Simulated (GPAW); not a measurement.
YbAs: equation of state with PBE+D3

YbAs:

```
Yb As
1.0
     4.02909    0.00000    0.00000
     2.01455    3.48930    0.00000
     2.01455    1.16310    3.28974
Yb As
1 1
Cartesian
  0.0000 0.0000 0.0000
  4.0291 2.3262 1.6449
```

* Program: GPAW 26.7.0
* Task: equation of state
* Functional: PBE
* Dispersion: D3
* Potentials or basis: GPAW PAW data sets (gpaw-data 1.2.1)
* Cutoff: 800 eV
* Basis: pw
* k mesh: 6 × 6 × 6
* Occupations: fermi-dirac, width 0.05 eV
* Spin: collinear spin, ferromagnetic start
* Starting moments: [1.0, 0.0] μB

The equilibrium volume is 23.93 Å³/atom, the bulk modulus is 59 GPa and the pressure derivative of the bulk modulus is 4.0.

Energy against volume, from the lowest point:
| volume (Å³/atom) | energy (meV/atom) |
| --- | --- |
| 21.737 | 43.27 |
| 22.200 | 25.98 |
| 22.662 | 13.41 |
| 23.125 | 5.17 |
| 23.587 | 0.81 |
| 24.050 | 0.00 |
| 24.512 | 2.37 |

Run time: 21 min on 1 thread of Arm Neoverse N1 (shared host), peak memory 0.43 GiB.

Caveat: one-centre terms of the f shell are cut off; without U or exact exchange the f levels are misplaced, which can close gaps and shift moments and volumes. Zero-point motion and thermal expansion aren't in these numbers.
